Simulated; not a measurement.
**AlPO4 — ¹⁷O NMR of the central transition**

Cell: a Materials Project structure (computed, not necessarily an observed phase), atoms as given.

```cif
data_AlPO4
_symmetry_space_group_name_H-M 'F-43m'
_symmetry_Int_Tables_number 216
_cell_length_a 13.7315
_cell_length_b 13.7315
_cell_length_c 13.7315
_cell_angle_alpha 90.000
_cell_angle_beta 90.000
_cell_angle_gamma 90.000
loop_
_atom_site_label
_atom_site_type_symbol
_atom_site_symmetry_multiplicity
_atom_site_Wyckoff_symbol
_atom_site_fract_x
_atom_site_fract_y
_atom_site_fract_z
Al1 Al 4 a 0.0000 0.0000 0.0000
Al2 Al 16 e 0.6360 0.3640 0.3640
P6 P 16 e 0.3647 0.8647 0.3647
P10 P 4 b 0.5000 0.5000 0.5000
O11 O 48 h 0.3869 0.3869 0.7582
O14 O 16 e 0.4279 0.9279 0.4279
O25 O 16 e 0.5637 0.4363 0.4363
```

One atom of each set is listed; the run and its k-mesh use a cell of 30 atoms with edges of 9.71, 9.71, 9.71 Å.

All values are calculated (DFT, LDA, plane waves and PAW, scalar-relativistic, 420 eV cutoff, Γ-centred 3×3×3 k-points, Fermi–Dirac smearing 0.02 eV), not measured.

¹⁷O has I = 5/2 and Q = -25.58 mb (Pyykkö 2018); at 14.1 T its Larmor frequency is ν₀ = 81.4 MHz. Only the quadrupole interaction is simulated: positions count from each site's isotropic chemical shift, and J coupling is left out, as are shift anisotropy and dipolar coupling, which fast spinning averages.

Q: Give C_Q, η, the quadrupolar product P_Q = |C_Q|(1 + η²/3)^½, the second-order isotropic shift and the breadth of the pattern (fast magic-angle spinning) for each O site.

A: 

| site | first shell | C_Q (MHz) | η | P_Q (MHz) | δ_QIS (ppm) | breadth (kHz) |
| --- | --- | --- | --- | --- | --- | --- |
| O11 | 1 P at 1.52 Å, 1 Al at 1.74 Å, angle 149° | -6.36 | 0.14 | 6.38 | -36.8 | 6.69 |
| O14 | 1 P at 1.50 Å, 1 Al at 1.71 Å, angle 180° | -6.65 | 0.00 | 6.65 | -40.1 | 6.99 |
| O25 | 1 P at 1.52 Å, 1 Al at 1.72 Å, angle 180° | -6.82 | 0.00 | 6.82 | -42.1 | 7.35 |

δ_QIS = −(ν_Q²/30ν₀²)[I(I+1) − 3/4](1 + η²/3) × 10⁶ ppm with ν_Q = 3|C_Q|/[2I(2I−1)]; it falls as 1/B₀² in ppm, and the breadth as 1/B₀ in kHz.

An axis of threefold or higher order runs through O14 and O25, so V_zz lies along it and η is zero. At O11 V_zz points along the shorter of its two bonds, to P (within 8°).

The largest force is 0.3 eV/Å, so the atoms aren't at the calculated equilibrium and relaxing them would move these values.

The run behind this (30 atoms in its input) took 22 s on one thread of Intel Xeon 6975P-C (Granite Rapids). Command: `dft run input.yaml --threads 1 --pin off --max-ram 2560MiB --backend cpu --events-out ev --progress --plain --runs-dir out`. The host was shared, and the program was a development build.
